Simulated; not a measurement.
# InAg3

**What was measured.** A cell as deposited of cubic InAg3 (space group Pm-3m), temperature not stated, from the Crystallography Open Database (1970, doi:10.1139/v70-281), has a = 4.144 Å and 17.79 Å³/atom.

Level of theory: DFT, PBE, scalar-relativistic, no spin polarisation; plane waves to 420 eV with PAW datasets, Γ-centred 8×8×8 mesh, 0.05 eV Gaussian smearing; PAW files: the program's generated set soft_2.

```cif
data_structure
_symmetry_space_group_name_H-M 'P 1'
_symmetry_Int_Tables_number 1
_cell_length_a 4.2312
_cell_length_b 4.2312
_cell_length_c 4.2312
_cell_angle_alpha 90.000
_cell_angle_beta 90.000
_cell_angle_gamma 90.000
_cell_volume 75.75
loop_
_atom_site_label
_atom_site_type_symbol
_atom_site_fract_x
_atom_site_fract_y
_atom_site_fract_z
_atom_site_occupancy
In1 In 0.00000 0.00000 0.00000 1
Ag1 Ag 0.00000 0.50000 0.50000 1
Ag2 Ag 0.50000 0.00000 0.50000 1
Ag3 Ag 0.50000 0.50000 0.00000 1
```

The chain of runs began from a cell as deposited in COD, expanded in volume.

The cell above was scaled in volume, its shape and atoms being fixed by the lattice's symmetry. Energies are counted from the cell above.

| V (Å³/atom) | ΔE (meV/atom) | P from the stress (GPa) |
| --- | --- | --- |
| 18.181 | 8.57 | 3.77 |
| 18.560 | 2.10 | 1.79 |
| 18.938 | 0.00 | 0.06 |
| 19.317 | 1.71 | -1.41 |
| 19.696 | 6.63 | -2.65 |

Task: Do the energies and the pressures agree? Compare −ΔE/ΔV between neighbouring points (1 meV/Å³ = 0.1602 GPa) with the mean of their pressures.

Result: 
```csv
interval (Å³/atom),−ΔE/ΔV (GPa),mean P (GPa)
18.18 to 18.56,2.7,2.8
18.56 to 18.94,0.9,0.9
18.94 to 19.32,-0.7,-0.7
19.32 to 19.70,-2.1,-2.0
```
They differ by 0.05 GPa at most.

Task: What do the two routes give for V0, B0 and B0′?

Result: A third-order Birch–Murnaghan fit of the energies: V0 = 18.95 Å³/atom, B0 = 79 GPa, B0′ = 6.6. A polynomial of P in ln V, with B = −dP/d ln V at P = 0: V0 = 18.95 Å³/atom, B0 = 80 GPa, B0′ = 6.9.

B0·V0 = 79.4 GPa × 18.95 Å³ = 9.39 eV/atom sets the scale: near the minimum ΔE ≈ ½ B0 V0 x², with x = V/V0 − 1, and a pressure of 0.8 GPa squeezes the volume by about 1 %. At the ends of the curve: x = −4.1 % predicts 7.7 meV/atom and the run gives 8.6; x = +3.9 % predicts 7.3 meV/atom and the run gives 6.6. The curve is steeper than the parabola on the compressed side and flatter on the expanded side: the bulk modulus rises with pressure.

**Against experiment.** PBE gives 4.231 Å and 18.94 Å³/atom, +6.4 % in volume (+2.1 % in length) from the database's cell. PBE usually overestimates volumes, but by less than this. The static lattice also lacks zero-point motion and thermal expansion, roughly 0.8 to 2.1 % in volume at 300 K (room temperature assumed) by Grüneisen's rule, γ·3k_BT/(B0·V0) with γ of 1 to 2.5, so its own overestimate is larger than the figure. The database's entry may also be off. The run is a metal.

Cost: 5 of the runs behind this (PBE single point; inputs of 4 atoms) took 1.1 to 9.4 s of wall time each (median 1.2 s), on 4 threads of Arm Neoverse V2. Launch command: `dft run input.yaml --threads 4 --pin off --max-ram 7168MiB --backend cpu --events-out ev --progress --plain --runs-dir out`. The hosts were shared, and the program was a development build.
